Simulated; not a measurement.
## SnO: the effect of functional

Crystal: SnO.

```xyz
4
Lattice="3.8390 0.0000 0.0000 0.0000 3.8390 0.0000 0.0000 0.0000 4.9193" Properties=species:S:1:pos:R:3 pbc="T T T"
Sn    1.9195    0.0000    3.7614
Sn    0.0000    1.9195    1.1579
O     0.0000    0.0000    0.0000
O     1.9195    1.9195    0.0000
```

The cell is a database's computed one.

The cell isn't the ideal one: volume scaled by 1.02.

Alike in all runs:

- Program: an electronic-structure code
- Task: single point
- Potentials or basis: all-electron LAPW, scalar-relativistic
- Cutoff: 314 eV (chosen from the basis error)
- Basis error allowed: 0.002 eV/atom
- k mesh: 7 × 7 × 6
- Occupations: fermi-dirac, width 0.05 eV
- Spin: no spin polarisation

| functional | gap on the mesh (eV) | pressure (GPa) | largest force (eV/Å) |
| --- | --- | --- | --- |
| LDA | 0.52 | -5.0 | 0.49 |
| PBEsol | 0.42 | -2.3 | 0.19 |
| r2SCAN | ? | ? | ? |

**Question.** What does the run with functional r2SCAN give?

**Answer.** gap on the mesh 0.58 eV; pressure -2.3 GPa; largest force 0.40 eV/Å.

Caveats: spin-orbit coupling is left out, which moves the levels of the heavy elements; an odd mesh through Γ misses points on the zone boundary, where band edges often lie.

Wall time of the runs with 4 atoms in the input: PBEsol single point, 15 s on 2 threads of Intel Xeon Platinum 8375C (Ice Lake); LDA single point, 18 s on 2 threads of AMD EPYC 7R43 (Zen 3); r2SCAN single point, 19 s on 2 threads of AMD EPYC 7R43 (Zen 3). The times give a sense of scale, and aren't a controlled comparison. The hosts were shared with other jobs. The program was a development build.
